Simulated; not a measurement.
The system is CaCl2 (Hydrophilite).

```
Ca Cl
1.0
     6.24000    0.00000    0.00000
     0.00000    6.43000    0.00000
     0.00000    0.00000    4.20000
Ca Cl
2 4
Direct
  0.50000 0.50000 0.50000
  0.00000 0.00000 0.00000
  0.22500 0.82500 0.50000
  0.77500 0.17500 0.50000
  0.72500 0.67500 0.00000
  0.27500 0.32500 0.00000
```

Base run:

- Program: an electronic-structure code
- Functional: LDA
- Potentials or basis: built-in PAW
- Cutoff: 420 eV
- Density cutoff: 1680 eV
- k mesh: 4 × 4 × 6
- Occupations: fixed
- Spin: no spin polarisation

Its results: band gap on the k mesh 5.11 eV, direct; pressure -2.7 GPa; largest force 0.216 eV/Å.

Q: The run is repeated on the same cell with these changes: functional from LDA to r2SCAN; cutoff from 420 eV to 500 eV; density cutoff from 1680 eV to 2000 eV; level from lda to r2scan. What comes out?

A: Band gap on the k mesh 5.97 eV, direct; pressure 0.0 GPa; largest force 0.173 eV/Å.

Caveats: the PAW data sets come from PBE, with cores solved anew for the run's functional, which leaves a small shift of forces and pressure.

Not every run made on this cell is shown here.

Wall time of the runs with 6 atoms in the input: LDA band structure, 4.1 s; r2SCAN band structure, 8.3 s. They ran on 2 threads of AMD EPYC 7R13 (Zen 3). This isn't a like-for-like benchmark. The hosts were shared, so the times are rough. The program was a development build.
